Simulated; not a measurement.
W:

```
CELL_PARAMETERS angstrom
-1.58234 1.58234 1.58234
1.58234 -1.58234 1.58234
1.58234 1.58234 -1.58234
ATOMIC_POSITIONS crystal
W 0.00000 0.00000 0.00000
```

Program: an electronic-structure code. Alike in all runs: no spin polarisation; cell as given; k mesh 12 × 12 × 12; basis error allowed 0.001 eV/atom.

**Question.** Order these runs on this cell by their pressure, lowest first.
A. level RPBE; potentials or basis all-electron LAPW, scalar-relativistic; cutoff (eV) 286; smearing gaussian 0.05 eV
B. level r2SCAN; potentials or basis all-electron LAPW, scalar-relativistic; cutoff (eV) 286; smearing fermi-dirac 0.05 eV
C. level LDA; potentials or basis all-electron LAPW, scalar-relativistic; cutoff (eV) 286; smearing gaussian 0.05 eV
D. level PBEsol; potentials or basis all-electron LAPW, non-relativistic; cutoff (eV) 281; smearing fermi-dirac 0.05 eV
E. level PBE; potentials or basis all-electron LAPW, scalar-relativistic; cutoff (eV) 286; smearing gaussian 0.023 eV

**Answer.** C (-9.0 GPa), B (1.6 GPa), E (6.1 GPa), A (9.9 GPa), D (14.4 GPa).

Caveats: relativity is left out, which matters for the heavier elements (some runs).

Not every run made on this cell is shown here.

Wall-clock times: LDA single point, 8.2 s; RPBE single point, 9.4 s; PBEsol band structure, 14 s; r2SCAN band structure, 23 s; PBE single point, 24 s. They ran on one thread of various AMD EPYC, Arm Neoverse and Intel Xeon processors. This isn't a like-for-like benchmark. The hosts were shared, so the times are rough. The program was a development build.
